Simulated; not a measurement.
# Cu: the effect of functional

Cu:

```
Cu
1.0
     2.56744    0.00000    0.00000
    -1.28372    2.22347    0.00000
     0.00000    0.00000    4.16669
Cu
2
Direct
  0.66667 0.33333 0.75000
  0.33333 0.66667 0.25000
```

This isn't the form of Cu at room conditions, which is fcc.

The cell isn't the ideal one: volume scaled by 1.04.

Alike in all runs:

* Program: an electronic-structure code
* Task: single point
* Potentials or basis: all-electron LAPW, scalar-relativistic
* Basis error allowed: 0.001 eV/atom
* k mesh: 12 × 12 × 7
* Occupations: fermi-dirac, width 0.05 eV
* Spin: no spin polarisation

```tsv
functional	cutoff	pressure (GPa)
LDA	295 eV (chosen from the basis error)	?
PBEsol	294 eV (chosen from the basis error)	-7.1
r2SCAN	294 eV (chosen from the basis error)	-5.5
```

**Question.** What does the run with functional LDA give?

**Answer.** Pressure -13.0 GPa.

Time and hardware: 3 timed runs behind this (inputs of 2 atoms) needed 10 to 11 s of wall time each, on one thread of AMD EPYC 7R43 (Zen 3). The hosts were shared, so the times are rough. The program was a development build.
